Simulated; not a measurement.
# Sr2IN: levels along high-symmetry lines

```
Sr I N
1.0
     2.01108    1.16110    7.75420
    -2.01108    1.16110    7.75420
     0.00000   -2.32219    7.75420
Sr I N
2 1 1
Direct
  0.22328 0.22328 0.22328
  0.77672 0.77672 0.77672
  0.00000 0.00000 0.00000
  0.50000 0.50000 0.50000
```

Atom numbers follow the list: Sr1, Sr2, I3, N4.

The cell is the one relaxed in the Materials Project (mp-569677), not relaxed further here; entries there can be hypothetical.

No spin–orbit coupling, which matters for the heavy atoms here.

Method: DFT, PBEsol, all-electron LAPW, scalar-relativistic.

Numerical set-up: a Γ-centred 9×9×9 k mesh, Fermi–Dirac smearing of 0.02 eV, basis error target 0.5 meV/atom, no spin polarisation.

Points in fractions of the reciprocal vectors of this cell: Γ (0, 0, 0), T (0.5, 0.5, 0.5), H2 (0.818, 0.182, 0.5), H0 (0.5, -0.182, 0.182), L (0.5, 0, 0), S0 (0.341, -0.341, 0), S2 (0.659, 0, 0.341), F (0.5, 0, 0.5). The path joins them by straight lines in the order Γ–T–H2–H0–L–Γ–S0–S2–F; legs that retrace an earlier one aren't tabulated. Energies are in eV from the top of the valence band.

**Question.** Metal or insulator at this level of theory?

**Answer.** An insulator or semiconductor: gap 1.75 eV, indirect from F (0.5, 0, 0.5) to Γ.

**Question.** Tabulate bands 41 to 46, counted from the lowest band of the run, along the path.

**Answer.** 
| k (1/Å) | point | band 41 | band 42 | band 43 | band 44 | band 45 | band 46 |
| --- | --- | --- | --- | --- | --- | --- | --- |
| 0.00 | Γ | -0.75 | -0.19 | -0.19 | 1.75 | 3.82 | 4.18 |
| 0.10 |  | -0.85 | -0.21 | -0.21 | 1.95 | 3.77 | 4.21 |
| 0.20 |  | -1.08 | -0.26 | -0.26 | 2.45 | 3.68 | 4.29 |
| 0.30 |  | -1.27 | -0.31 | -0.31 | 3.10 | 3.60 | 4.38 |
| 0.41 | T | -1.34 | -0.33 | -0.33 | 3.57 | 3.60 | 4.13 |
| 0.65 |  | -1.08 | -0.35 | -0.27 | 3.28 | 3.84 | 4.09 |
| 0.90 |  | -0.60 | -0.50 | -0.15 | 2.70 | 3.48 | 4.15 |
| 1.15 |  | -0.66 | -0.34 | -0.04 | 2.66 | 3.11 | 4.36 |
| 1.40 | H2 | -0.52 | -0.42 | -0.02 | 3.06 | 3.15 | 4.06 |
| 1.47 |  | -0.50 | -0.44 | -0.02 | 3.06 | 3.19 | 3.95 |
| 1.54 |  | -0.49 | -0.45 | -0.02 | 3.05 | 3.23 | 3.89 |
| 1.61 |  | -0.50 | -0.44 | -0.02 | 3.06 | 3.19 | 3.95 |
| 1.68 | H0 | -0.52 | -0.42 | -0.02 | 3.06 | 3.15 | 4.06 |
| 1.82 |  | -0.61 | -0.34 | -0.02 | 3.08 | 3.31 | 3.86 |
| 1.97 |  | -0.86 | -0.19 | -0.02 | 2.78 | 3.58 | 3.70 |
| 2.11 |  | -1.06 | -0.12 | -0.03 | 2.53 | 3.52 | 3.87 |
| 2.25 | L | -1.14 | -0.10 | -0.03 | 2.44 | 3.39 | 3.89 |
| 2.48 |  | -0.97 | -0.16 | -0.12 | 2.49 | 3.52 | 3.86 |
| 2.71 |  | -0.72 | -0.46 | -0.16 | 2.74 | 3.21 | 4.11 |
| 2.93 |  | -0.68 | -0.50 | -0.19 | 2.30 | 3.46 | 4.32 |
| 3.16 | Γ | -0.75 | -0.19 | -0.19 | 1.75 | 3.82 | 4.18 |
| 3.43 |  | -0.64 | -0.57 | -0.20 | 2.47 | 3.36 | 4.32 |
| 3.69 |  | -0.76 | -0.42 | -0.13 | 2.80 | 3.47 | 3.80 |
| 3.96 |  | -0.65 | -0.33 | -0.04 | 3.04 | 3.26 | 3.69 |
| 4.23 | S0 | -0.49 | -0.45 | -0.02 | 3.05 | 3.23 | 3.89 |
| 4.29 |  | -0.48 | -0.45 | -0.02 | 3.08 | 3.21 | 3.92 |
| 4.36 |  | -0.48 | -0.46 | -0.02 | 3.12 | 3.16 | 4.00 |
| 4.43 |  | -0.48 | -0.45 | -0.02 | 3.08 | 3.21 | 3.92 |
| 4.50 | S2 | -0.49 | -0.45 | -0.02 | 3.05 | 3.23 | 3.89 |
| 4.62 |  | -0.60 | -0.34 | -0.02 | 2.80 | 3.08 | 4.29 |
| 4.75 |  | -0.71 | -0.22 | -0.01 | 2.39 | 3.09 | 4.59 |
| 4.87 |  | -0.78 | -0.10 | 0.00 | 2.04 | 3.11 | 4.13 |
| 5.00 | F | -0.81 | -0.04 | 0.00 | 1.89 | 3.12 | 3.94 |

Run time: the run behind this (4 atoms in its input) took 68 s (wall time) on one thread (processor not recorded). The program was a development build.
